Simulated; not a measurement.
BaAlGe (P-6m2) under several functionals

Plane-wave DFT with scalar-relativistic PAW potentials. The same structure was relaxed (cell and atoms, symmetry kept) in separate runs at each level. Whether it is the stable form of this composition wasn't checked. No spin polarisation.

Task: How do the levels LDA, PBE, r2SCAN compare?

Result:
```tsv
level	cutoff (eV)	k mesh	V (Å³/atom)	a (Å)	c (Å)	B0 (GPa)
LDA	420	12×12×8	26.664	4.290	5.019	–
r2SCAN	500	12×12×8	28.477	4.352	5.209	47
PBE	420	12×12×8	28.682	4.382	5.174	–
```

The usual order of volumes, LDA < PBE, holds here (26.664, 28.682 Å³/atom). As a rule LDA overbinds; PBE's gradient term for exchange weakens bonds. r2SCAN lies 0.7 % under PBE in volume.

Cost: 7 of the runs behind this (inputs of 3 atoms) took 30 s to 1.8 min of wall time each (median 36 s), on one thread of AMD EPYC 9R45 (Zen 5), where recorded. Some hosts were shared, and the program was a development build.
